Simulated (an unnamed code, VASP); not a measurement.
# HfO2: VASP beside the unnamed code

Aim: how closely do two programs agree when they are given the same cell, functional and k mesh? The cell is taken from a series of runs on this material, whose earlier steps may have relaxed, scaled, displaced or heated it; both programs get it as it stands.

Calculated with the unnamed code; plane waves, with VASP 6.6.1 beside it; PBEsol.

### 1. Set-up

The cell holds 96 atoms: 32 Hf and 64 O. Its edges and angles: a = 10.191 Å, b = 10.354 Å, c = 10.541 Å, α = 90.0°, β = 99.6°, γ = 90.0°. It derives from HfO2 (HfO2 (P2_1/c)). Nearest the centre at fractional (0.656, 0.605, 0.465): O88 at 1.27 Å, O91 at 1.27 Å, Hf25 at 1.72 Å, Hf32 at 1.73 Å, O65 at 2.52 Å, Hf18 at 2.66 Å, O82 at 2.67 Å, O93 at 2.74 Å.

### 2. The unnamed code: single point, PBEsol

The unnamed code runs on its default PAW (the set named soft_2) files.

A single point takes one fixed geometry, so differences don't come from the geometry; what else differs is listed under the comparison.

input.yaml

```yaml
crystal:
  checkpoint: "../q0_M2_trap.semirelax.run"
  host: checkpoint
basis:
  ecutwfc: 420
  xc_grid: 2
hamiltonian:
  xc: pbesol
kpoints:
  mp_grid: { grid: [1, 1, 1] }
magnetization:
  spin_polarized: true
  initial_magnetization: 2
  spin_locking: { lock_magnetization: hard }
scf:
  occupations: { method: fermi_dirac, width: 0.01 }
  max_iter: 100
output:
  forces: true
  charged_corrections:
    epsilon: [[5.04, 0.0, 0.14], [0.0, 5.06, 0.0], [0.14, 0.0, 4.75]]
    static_epsilon: [[20.63, 0.0, 1.36], [0.0, 18.82, 0.0], [1.36, 0.0, 15.26]]
    defect_position: [0.656025, 0.605213, 0.465225]
  eigenvalues: true
  eigenstates: { localisation: true }
  efg: {}
checkpoint:
  read: "../q0_M2_trap.semirelax.run"
  write: "../q0_M2_trap.semi.run"
  compress: false
  write_wavefunctions: false
  write_every: 100000
```

The run is started by

```sh
$ dft run input.yaml --threads 32 --pin off --max-ram 84787MiB --backend cuda --events-out ev --progress --plain --runs-dir out --max-vram 78GiB
```

Numbers of over 12 decimals in the logs are rounded to 6 here.

Output:

```text
crystal.checkpoint: the structure is that of <dir>, a `relax` run, at its step 5: its result, under pbesol at a charge of 0 e; 96 atoms read, 2 with a starting moment; crystal.structure_sha256 for this input is
Hf: output.efg is read without spin–orbit coupling, which moves field gradients at and beside such atoms by some per cent and up to a factor of two; PAW files take it under magnetization.noncollinear and magnetization.spin_orbit
Engine: dft, aarch64-unknown-linux-gnu
Pseudopotentials: kind: paw
Pseudopotential: Hf, paw, valence charge 26, recommended cutoff 420 eV (normal), Hf.paw
Pseudopotential: O, paw, valence charge 6, recommended cutoff 420 eV (normal), O.paw
Functional definition: PBEsol
  exchange = pbesol_x
  correlation = pbesol_c
device memory: the entry about to start is reckoned to put 7.7 GiB on a device that reports 172.3 GiB free (of which the cap on the GPU budget leaves the run 78.0 GiB)
GPU FFT provider: cuFFT
GPU libraries: cuBLAS 13.8.1, cuFFT 12.4.0, cuSOLVER 12.3.2
GPU matrix products: emulated (plane waves: as basis.precision tells), large ones in fixed point in workspaces of 1.00 GiB
Crystal: 96 atoms, lattice volume = 1096.717 Å³
Basis set: ecut = 420 eV, 21483 PW (Γ), exchange–correlation on 144×144×144 points (8 copies of the dense FFT grid, shifted against one another)
Bands: 731, of which v1, the nominal top of the filled ones, is band 608 counted from 1 (607 counted from 0)
Symmetry: 1 space group operations
Space group: P1 (ITA 1), of the structure as read, at distance tolerance 1.0e-4 Å
Magnetic group: BNS 1.1 (UNI 1), of the structure as read, at distance tolerance 5.2e-5 Å
k-points: 1
Non-local potential: Hf, projectors of the file, l = 0: 3, l = 1: 2, l = 2: 2, l = 3: 3
Non-local potential: O, projectors of the file, l = 0: 2, l = 1: 2, l = 2: 1
PAW form: soft (Blöchl's): semilocal exchange-correlation on the pseudo side does not see the compensation charge
PAW frozen core: Hf, regenerated for the run's functional, and the local potential with it (the file was generated under x = pbe(κ = 0.804, μ = 0.219515), c = pbe(β = 0.066725))
PAW frozen core: O, regenerated for the run's functional, and the local potential with it (the file was generated under x = pbe(κ = 0.804, μ = 0.219515), c = pbe(β = 0.066725))
PAW one-centre angular grid: Hf, 590 points (default); XC on 64 Gauss nodes
PAW one-centre angular grid: O, 110 points (default); XC on 64 Gauss nodes
Initial density: read from a saved state, or passed on in memory by an earlier SCF of this step, an earlier step, the calling program or the single point that the run made first
Stability of the state it starts from, as read at its close in the collinear treatment: not read negative (Ritz values of 1 − χ₀K, real part plus size of imaginary part, from 1.0 to 1.0, by its mixing steps under no symmetry); read among states of the locked total moment alone; its run was given moments
Starting moments: Σ|m| = 2 μB on 2 of 96 sites; this step starts from the density that it was given
Initial wavefunctions: those read from a saved state, or passed on in memory by an earlier step or the calling program
GPU buffer pool allocated for 373248 grid points (all kernels)
GPU transforms: local potential and band sums: pruned to the plane-wave sphere, on 72×72×72
Functional: x = pbesol(κ = 0.804, μ = 0.123457), c = pbesol(β = 0.046)
SCF iter   1: F=—  HF=-535204.975176 eV  |Δ(HF+E_count)|=         —  Δρ=6.02e-7 (↑4.53e-7 ↓6.02e-7)  dr2=1.54e-8  dr2_m=2.82e-10  M=2.000 μB ∫|m|=2.075 μB  Hψ=3666
preconditioner: auto → Resta (q_TF=auto, 2.776 Å⁻¹)  ε∞=5.5  [insulator: Δε(μ)=0.097 eV  Ē_g=18.020 eV  σ=0.010 eV  W_gap=0.98  n_scr=410 (ndim 8)  ℏωp=38.1 eV  f_vac=0.072  D(μ)=1.55/eV (n_scr^D=0)  ε∞_Penn≈5.5]
spin=Collinear: Resta preconditioning applied to the charge; magnetization (m = ρ↑ − ρ↓) channel mixes plain (no charge-response kernel on spin).
SCF iter   2: F=-535204.975176 eV  HF=-535204.975176 eV  |Δ(HF+E_count)|=  2.33e-10  Δρ=5.17e-7 (↑2.65e-7 ↓5.17e-7)  dr2=7.73e-9  dr2_m=4.46e-10  M=2.000 μB ∫|m|=2.075 μB  Hψ=2394
SCF 1 converged in 2 iterations: F = -535204.975176 eV  dr2 = 7.73e-9
  greatest PAW one-centre occupation: 0.999 electrons in one spin orbital (limit 2), on the Hf atom at site 86 (counted from 0), in its partial waves of l = 3
SCF converged after 2 iterations
Stability checked in part: among states of this total moment the steps that led to this state did not find it unstable. No probe was made; neither looks for a lower state of another moment (fixed_total_moment; see scf.lower_state_search)
Magnetization: 2.0000 μB (609.0000 up, 607.0000 down)
Absolute magnetization: 2.0912 μB (∫|ρ↑−ρ↓|, with the PAW one-centre terms)
Spin contamination: 0.0006 ħ² per cell (⟨S²⟩ above its minimum at these occupations)
Per-site moments (μB) at R_I (Å): [(0.00857803, 0.843421), (0.00865065, 0.843329), (0.00865155, 0.843337), (0.00857819, 0.843424), (0.0027018, 0.879197), (0.0027104, 0.879357), (0.00271093, 0.879364), (0.00270196, 0.879195), (0.030179, 0.84342423937
Free energy (F): -535204.975176 eV
Harris-Foulkes:  -535204.975176 eV  (|F-HF|=1.63e-9)
Internal energy: -535204.974264 eV  (E = F + TS)
E sigma→0 (E₀):  -535204.974720 eV
Entropy (-TS):   -0.000912 eV (-0.009 meV/atom)
Fermi energy:    16.136358 (↑ 18.292924, ↓ 14.129838) eV
--- Per-component energies (eV) ---
  E_band       = 190.660097
  E_kinetic    = 24703.057046
  E_local      = -196119.153453  (includes V_loc(G=0)·N_el)
  E_nonlocal   = -36494.536574
  E_hartree    = 89706.442515
  E_xc         = -14192.280732
  E_vxc        = -14501.616885  (∫ρ·V_xc dr)
  E_paw        = -227579.563505  (= ΣΔE_a)
  E_vpaw       = 43189.865208  (= ΣTr[D̂ρ^β])
  E_aug_tail   = 0.158081  (compensation charges beyond the density's cutoff)
  E_ewald      = -175271.390999
  E_core_change = 42.293357  (= ΣΔE_core)
  E_smearing   = -0.000912  (= −TS)
  E_closure    = -0.000000  (closes the sum)
  Σ components = -535204.975176   (vs F -535204.975176, Δ=0.00e0)
--- Forces (eV/Å), atoms counted from 1 ---
  atom   1  Hf     0.00009637    -0.00137599    -0.00264438
  atom   2  Hf    -0.00205211    -0.00047496     0.00115206
  atom   3  Hf    -0.00214985     0.00107669     0.00087181
  atom   4  Hf    -0.00000155     0.00165493    -0.00257682
  atom   5  O      0.00039039     0.00094862     0.00026809
  atom   6  O     -0.00055029     0.00031117     0.00079322
  [... 90 more lines of this table ...]
  max |Σ_I F_I| component: 2.47e-5 eV/Å
--- PAW observables at the nuclei: V_zz in 10²¹ V/m², potentials from the cell's mean, atoms counted from 1 ---
  atom   1  Hf V_zz =   +12.377942   η = 0.1617   by run symmetry: allowed
            electrostatic potential = -14179.757510 V   contact ρ = 7519040.907022 e/Å³   contact ρ_s (e/Å³): all electrons +0.100360, valence +0.103337
  atom   2  Hf V_zz =   +12.404161   η = 0.1605   by run symmetry: allowed
            electrostatic potential = -14179.758221 V   contact ρ = 7519040.917566 e/Å³   contact ρ_s (e/Å³): all electrons +0.103791, valence +0.106692
  atom   3  Hf V_zz =   +12.402387   η = 0.1606   by run symmetry: allowed
            electrostatic potential = -14179.758232 V   contact ρ = 7519040.919405 e/Å³   contact ρ_s (e/Å³): all electrons +0.103879, valence +0.106790
  [... 186 more lines of this table ...]
--- Band table (eV) ---
  k-point 0 ↑: bands = ["-46.0399", "-46.0312", "-46.0303", "-46.0303", "-46.0284", "-46.0284", "-46.0264", "-46.0264", "-46.0262", "-46.0262", "-46.0259", "-46.0259", "-46.0244", "-46.0244", "-46.023
  k-point 0 ↓: bands = ["-46.0313", "-46.0226", "-46.0218", "-46.0218", "-46.0199", "-46.0199", "-46.0179", "-46.0179", "-46.0177", "-46.0177", "-46.0173", "-46.0173", "-46.0159", "-46.0159", "-46.014
```

The job ended after 6.2 s (1 × NVIDIA GB200 (shared by up to 2 runs) with 32 threads of Arm Neoverse V2, shared host; peak memory 2.4 GiB).

### 3. VASP: single point, PBEsol

The same cell, functional, mesh and smearing now go to VASP, with its own data sets.

Lines of VASP's logs that name or quote its potential files are left out.

INCAR

```
SYSTEM = HfO2
PREC = Accurate
ENCUT = 520
EDIFF = 1E-06
NELM = 200
ISMEAR = -1
SIGMA = 0.01
LREAL = Auto
ALGO = Normal
GGA = PS
NBANDS = 424
ISPIN = 2
MAGMOM = 0.01 0.01 0.01 0.01 0.01 0.01 0.01 0.01 0.01 0.01 0.01 0.01 0.01 0.01 0.01 0.01 0.01 0.01 0.01 0.01 0.01 0.01 0.01 0.01 0.01 0.01 0.01 0.01 0.01 0.01 0.01 0.01 0 0 0 0 0.03 0.03 0.03 0.03 0 0 0 0 0.03 0.03 0.03 0.03 0 0 0 0 0.03 0.03 0.03 0.03 0 0 0 0 0.03 0.03 0.03 0.03 0 0 0 0 0.03 0.03 0.03 0.03 0 0 0 0 0.03 0.03 0.03 0.03 0 0 0 0 0.03 0.03 0.03 0.03 0 0 0 0 0.03 0.03 0.03 0.03
LASPH = .TRUE.
LMAXMIX = 4
LORBIT = 11
LWAVE = .FALSE.
LCHARG = .FALSE.
ISIF = 2
NUPDOWN = 2
GGA_COMPAT = .FALSE.
NCORE = 2
```

POSCAR

```
HfO2
1.0
   10.1913300310      0.0000000000     -0.0038078384
    0.0000000000     10.3540465521      0.0000000000
   -1.7567396974      0.0000000000     10.3939573554
Hf O
32 64
Direct
    0.1392418750      0.2286656250      0.3538500000
    0.3605881250      0.4786443750      0.3961200000
[... 7 atom lines left out ...]
    0.3605881250      0.9786443750      0.3961200000
    0.3605881250      0.7713556250      0.1461200000
[... 3 atom lines left out ...]
    0.3605881250      0.7713556250      0.6461200000
    0.1392418750      0.5213343750      0.6038500000
    0.6391743750      0.2286443750      0.3538700000
    0.8605206250      0.4786656250      0.3961400000
[... 3 atom lines left out ...]
    0.8605206250      0.4786656250      0.8961400000
    0.8605206250      0.2713343750      0.6461400000
    0.6391743750      0.0213556250      0.6038700000
    0.6391743750      0.7286443750      0.3538700000
    0.8605206250      0.9786656250      0.3961400000
    0.8605206250      0.7713343750      0.1461400000
    0.6391743750      0.5213556250      0.1038700000
    0.6391743750      0.7286443750      0.8538700000
[... 1 atom line left out ...]
    0.8605206250      0.7713343750      0.6461400000
    0.6391743750      0.5213556250      0.6038700000
    0.2229318750      0.3706743750      0.4900968750
[... 4 atom lines left out ...]
    0.4645050000      0.4184881250      0.0797275000
    0.4645050000      0.3315118750      0.3297275000
[... 6 atom lines left out ...]
    0.4645050000      0.4184881250      0.5797275000
[... 3 atom lines left out ...]
    0.2768262500      0.6206450000      0.2598400000
[... 4 atom lines left out ...]
    0.4645050000      0.8315118750      0.3297275000
    0.0351293750      0.5817331250      0.4203775000
[... 2 atom lines left out ...]
    0.2768262500      0.6293550000      0.5098400000
[... 1 atom line left out ...]
    0.0351293750      0.6682668750      0.6703775000
    0.4645050000      0.9184881250      0.5797275000
[... 2 atom lines left out ...]
    0.7229362500      0.3706450000      0.4901500000
[... 2 atom lines left out ...]
    0.7229362500      0.3793550000      0.2401500000
[... 2 atom lines left out ...]
    0.9646331250      0.3317331250      0.3296125000
    0.5352575000      0.0815118750      0.4202625000
[... 2 atom lines left out ...]
    0.7768306250      0.1293256250      0.5098931250
    0.7229362500      0.3793550000      0.7401500000
[... 1 atom line left out ...]
    0.9646331250      0.4182668750      0.5796125000
[... 2 atom lines left out ...]
    0.7229362500      0.8706450000      0.4901500000
    0.7768306250      0.6206743750      0.2598931250
[... 1 atom line left out ...]
    0.7229362500      0.8793550000      0.2401500000
    0.5352575000      0.6684881250      0.1702625000
[... 1 atom line left out ...]
    0.9646331250      0.8317331250      0.3296125000
    0.5352575000      0.5815118750      0.4202625000
[... 1 atom line left out ...]
    0.7768306250      0.6206743750      0.7598931250
    0.7768306250      0.6293256250      0.5098931250
    0.7229362500      0.8793550000      0.7401500000
    0.5352575000      0.6684881250      0.6702625000
    0.9646331250      0.9182668750      0.5796125000
[... 1 atom line left out ...]
    0.5352575000      0.5815118750      0.9202625000
```

KPOINTS

```
Automatic mesh
0
Gamma
1 1 1
0 0 0
```

The projector-augmented-wave data sets are Hf_pv and O (PBE family, release 64).

The run is started by

```sh
$ mpirun -np 8 vasp_gam
```

Output:

```text
[banner, memory and clock lines left out]
running    8 mpi-ranks, on    1 nodes
[...]
|                                                                             |
|               ----> ADVICE to this user running VASP <----                  |
|                                                                             |
|     You enforced a specific xc type in the INCAR file but a different       |
|     [... a line on the potential file left out ...]
|     I HOPE YOU KNOW WHAT YOU ARE DOING!                                     |
|                                                                             |

 LDA part: xc-table for (Slater+PW92), standard interpolation
 POSCAR, INCAR and KPOINTS ok, starting setup
[...]
entering main loop
       N       E                     dE             d eps       ncg     rms          rms(c)
DAV:   1     0.793337088092E+04    0.79334E+04   -0.44751E+05  1696   0.177E+03
DAV:   2    -0.286179595092E+03   -0.82196E+04   -0.78297E+04  2272   0.509E+02
DAV:   3    -0.114352753937E+04   -0.85735E+03   -0.84842E+03  1920   0.146E+02
DAV:   4    -0.116721802942E+04   -0.23690E+02   -0.23564E+02  1984   0.246E+01
[...]
DAV:  17    -0.101473380871E+04    0.13544E-05   -0.76826E-05  2160   0.132E-02    0.132E-02
DAV:  18    -0.101473381007E+04   -0.13692E-05   -0.36890E-06  1560   0.311E-03    0.105E-02
DAV:  19    -0.101473381022E+04   -0.14817E-06   -0.41936E-07  1048   0.146E-03
   1 F= -.10147338E+04 E0= -.10147333E+04  d E =-.102405E-02  mag=     2.0000
```

Parts of OUTCAR (step 3):

```text
  FREE ENERGIE OF THE ION-ELECTRON SYSTEM (eV)
  ---------------------------------------------------
  free  energy   TOTEN  =     -1014.7338102229 eV

  energy  without entropy=    -1014.7327861754  energy(sigma->0) =    -1014.73329820

 magnetization (x)
# of ion       s       p       d       tot
------------------------------------------
    1        0.001   0.000   0.019   0.019
    2        0.001   0.000   0.019   0.020
    3        0.001   0.000   0.019   0.020
    4        0.001   0.000   0.019   0.019
    5        0.001   0.000   0.019   0.019
    6        0.001   0.000   0.019   0.020
    7        0.001   0.000   0.019   0.020
    8        0.001   0.000   0.019   0.019
    9        0.001   0.000   0.019   0.019
   10        0.001   0.000   0.019   0.020
   11        0.001   0.000   0.019   0.020
   12        0.001   0.000   0.019   0.019
   13        0.001   0.000   0.019   0.019
[...]
--------------------------------------------------
tot          0.031   0.906   0.598   1.535
```

The run ends at a pressure of -2.85 GPa, with forces up to 0.072 eV/Å.

### 4. Side by side

Known differences besides the potentials themselves: VASP starts from the moments at which the unnamed code ended; the data sets hold 1216 valence electrons in the unnamed code (on its default PAW (the set named soft_2) files) and 704 in VASP; the cutoff is 420 eV in the unnamed code and 520 eV in VASP (PREC = Accurate, projectors in real space); the unnamed code makes its cores anew for this functional, VASP keeps those of its PBE data sets. Total energies have different zeros and are not compared.

Both answers:

```
                             quantity  unnamed  VASP  difference
total moment, fixed by the input (μB)    2.00  2.00        0.00
```

Forces on 10 of the 96 atoms, those with the largest forces and the largest differences (eV/Å; atoms numbered as in POSCAR):

```
atom        unnamed x, y, z            VASP x, y, z
 Hf1  0.000, -0.001, -0.003  -0.038, -0.011, -0.060
 Hf2   -0.002, 0.000, 0.001    0.036, -0.011, 0.059
 Hf4   0.000, 0.002, -0.003   -0.038, 0.011, -0.060
 Hf5  0.000, -0.001, -0.003  -0.038, -0.011, -0.060
 Hf6   -0.002, 0.000, 0.001    0.036, -0.011, 0.059
 Hf8   0.000, 0.002, -0.003   -0.038, 0.011, -0.060
Hf12   0.000, 0.002, -0.003   -0.038, 0.011, -0.060
Hf13  0.000, -0.002, -0.003  -0.038, -0.011, -0.060
Hf14   -0.002, 0.000, 0.001    0.036, -0.011, 0.059
Hf16   0.000, 0.002, -0.003   -0.038, 0.011, -0.060
```

The forces differ by 32 meV/Å r.m.s., where the r.m.s. force is 0.001 eV/Å in the unnamed code and 0.033 eV/Å in VASP: the atoms lie near their places of rest in the unnamed code, so a percentage would say little (all taken over all components).

### 5. Summary of results

| Item | Value |
| --- | --- |
| r.m.s. force difference (single point, PBEsol) | 32 meV/Å |

What this shows: The r.m.s. force difference is 32 meV/Å (single point, PBEsol), beyond the 12 meV/Å picked in this series as the mark of a large difference. The data sets hold unlike numbers of valence electrons (1216 in the unnamed code and 704 in VASP), so part of the differences may come from the potentials. What causes the difference of the single point, PBEsol pair stays open here. How closely two codes agree says nothing of how well the functional describes the real material.

[Lines on the potential files, build, host, timing and source positions are cut from VASP's logs without a mark.]

[Logs are printed without paths, hosts, clocks, repeated set-up lines and the standing remarks that a program may print on its own settings, such as how far it seeks lower states.]

[Hosts, paths, dates, database ids (printed as entryN), source tags and the programs' standing remarks are cut or masked in the printed files.]

[VASP runs that did not converge can be left out without a line of their own.]
